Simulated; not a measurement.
Input and command of a calculation (plane waves; scalar-relativistic PAW potentials unless the input names others):

```yaml
crystal:
  lattice:
    - [3.3097393991, -2.0780067022, -0.0053283523]
    - [3.3097393991, 2.0780067022, -0.0053283523]
    - [-2.2173202271, 0.0, 7.1135779166]
  atoms:
    - { symbol: Ca, position: [0.1772906802, 0.8227093198, 0.75] }
    - { symbol: Ca, position: [0.8227093198, 0.1772906802, 0.25] }
    - { symbol: C, position: [0.421525769, 0.1374336484, 0.5614550049] }
    - { symbol: C, position: [0.8625663516, 0.578474231, 0.9385449951] }
    - { symbol: C, position: [0.1374336484, 0.421525769, 0.0614550049] }
    - { symbol: C, position: [0.578474231, 0.8625663516, 0.4385449951] }
basis:
  ecutwfc: "400 K"
kpoints:
  mp_grid: { grid: [8, 8, 4] }
hamiltonian:
  xc: r2scan
scf:
  occupations: { method: gaussian, width: 0.02 }
  max_iter: 80
output:
  forces: true
  eigenvalues: true
  stress: true
```

```bash
dft run input.yaml --threads 1 --pin off --max-ram 2560MiB --backend cpu --events-out ev --progress --plain --runs-dir out
```

Question: What will the program do with this input?

Answer: The program refuses it, because of a cutoff in the wrong unit (basis.ecutwfc: 500 → "400 K"). With the sound run's settings it is accepted.

Abridged log:
```
Error: inconsistent input (basis.ecutwfc, kpoints): the smallest per-k basis holds n_pw = 0 plane waves (k-point 1, counted from 0 among those solved) but the deck needs at least 19 band(s) per channel, and no run solves more bands than the smallest per-k basis has plane waves; raise basis.ecutwfc until the smallest per-k basis, which caps the automatic band count, holds at least 19 plane waves
```